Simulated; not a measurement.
## InGa3N4: a faulty run and its cure

The input below was meant for crystalline InGa3N4, with PBE, plane waves and PAW.

```yaml
crystal:
  lattice:
    - [3.3056061984, 0.0, 0.0]
    - [-1.6528030992, 2.8627389427, 0.0]
    - [0.0, 0.0, 10.825164]
  atoms:
    - { symbol: In, position: [0.0, 0.0, 0.998534] }
    - { symbol: Ga, position: [0.6666666667, 0.3333333333, 0.259491] }
    - { symbol: Ga, position: [0.6666666667, 0.3333333333, 0.738009] }
    - { symbol: Ga, position: [0.6666666667, 0.3333333333, 0.079963] }
    - { symbol: "N", position: [0.0, 0.0, 0.498224] }
    - { symbol: "N", position: [0.6666666667, 0.3333333333, 0.555965] }
    - { symbol: "N", position: [0.0, 0.0, 0.316436] }
    - { symbol: "N", position: [0.0, 0.0, 0.795179] }
basis:
  ecutwfc: 420
kpoints:
  mp_grid: { grid: [12, 12, 4] }
hamiltonian:
  xc: pbe
scf:
  occupations: { method: gaussian, width: 0.1 }
  max_iter: 63
output:
  forces: true
  stress: true
  eigenvalues: true
```

Command:

```bash
dft run input.yaml --threads 2 --pin off --max-ram 5120MiB --backend cpu --events-out ev --progress --plain --runs-dir out
```

Output, shortened (HF is the Harris–Foulkes energy, dr2 the density residual in eV):

```text
Pseudopotential: In, paw, valence charge 13, recommended cutoff 420 eV (normal)
Pseudopotential: Ga, paw, valence charge 13, recommended cutoff 420 eV (normal)
Pseudopotential: N, paw, valence charge 5, recommended cutoff 420 eV (normal)
Crystal: 8 atoms, lattice volume = 102.439 Å³
Basis set: ecut = 420 eV, 2041 PW (Γ), exchange–correlation on 48×48×150 points (8 copies of the dense FFT grid, shifted against one another)
Bands: 44, of which v1, the nominal top of the filled ones, is band 36 counted from 1 (35 counted from 0)
Symmetry: 6 space group operations
Space group: P3m1 (ITA 156), of the structure as read, at distance tolerance 4.7e-5 Å
k-points: 69 of 576 (time reversal used)
Initial density: superposition of atomic densities, corrected by the library's trained network
SCF iter   1: HF=-18468.733198 eV  Δρ=7.20e-3  dr2=1.18e-1
SCF iter   2: HF=-18468.736059 eV  Δρ=7.48e-3  dr2=1.06e-1
SCF iter   3: HF=-18468.717067 eV  Δρ=1.68e-3  dr2=5.68e-3
SCF iter   4: HF=-18468.715892 eV  Δρ=5.20e-4  dr2=5.72e-4
SCF iter   5: HF=-18468.715842 eV  Δρ=2.12e-4  dr2=4.51e-5
SCF iter   6: HF=-18468.715872 eV  Δρ=6.20e-5  dr2=2.97e-6
SCF iter   7: HF=-18468.715872 eV  Δρ=2.13e-5  dr2=4.47e-7
SCF iter   8: F=-18468.715872 eV  HF=-18468.715872 eV  Δρ=6.38e-6  dr2=2.17e-8
SCF 1 converged in 8 iterations: F = -18468.715872 eV  dr2 = 2.17e-8
SCF converged after 8 iterations
Free energy (F): -18468.715872 eV
E sigma→0 (E₀):  -18468.713347 eV
Entropy (-TS):   -0.005051 eV (-0.631 meV/atom)
Fermi energy:    10.072461 eV
--- Forces (eV/Å), atoms counted from 1 ---
  atom   1  In    -0.00000000    -0.00000000   -11.43993199
  atom   2  Ga     0.00000000    -0.00000000    10.06308107
  atom   3  Ga     0.00000000    -0.00000000     0.13218869
  atom   4  Ga     0.00000000    -0.00000000     1.58324739
  atom   5  N      0.00000000    -0.00000000    -0.09257080
  atom   6  N     -0.00000000     0.00000000    -2.40849749
  atom   7  N      0.00000000    -0.00000000     2.51839715
  atom   8  N     -0.00000000     0.00000000    -0.35604330
--- Stress (GPa, compression-positive) ---
       28.068150      -0.000000       0.000000
       -0.000000      28.068150       0.000000
        0.000000       0.000000      40.718878
  P = ⅓ Tr σ = 32.2851 GPa (322.851 kbar)
```

Question: Which fault does the input hold?
A. An unconverged density accepted at the iteration limit
B. No empty bands beside a smearing
C. A relaxation cut at too few steps
D. Plain mixing at a large step in a long cell
E. Two atoms' positions swapped

Answer: E. Two unlike atoms sit on each other's sites. The cure is the atoms on their own sites.

Mended input, as a difference (which also takes the smearing and iteration limit of the reference run):

```diff
 crystal:
   atoms:
-    - { symbol: Ga, position: [0.6666666667, 0.3333333333, 0.079963] }
-    - { symbol: "N", position: [0.0, 0.0, 0.498224] }
+    - { symbol: Ga, position: [0.0, 0.0, 0.498224] }
+    - { symbol: "N", position: [0.66666667, 0.33333333, 0.079963] }
 scf:
-  occupations: { method: gaussian, width: 0.1 }
-  max_iter: 63
+  occupations: { method: gaussian, width: 0.02 }
```

Result of the mended run: a pressure of -0.12 GPa, a largest force of 0.061 eV/Å, a gap on the mesh of 0.59 eV. The faulty run's energy lay 2.03 eV per atom higher.

The mended run took 31 s on 2 threads of Intel(R) Xeon(R) Processor @ 2.50GHz (Skylake/Cascade Lake), with other jobs on the host, peak memory 0.55 GiB.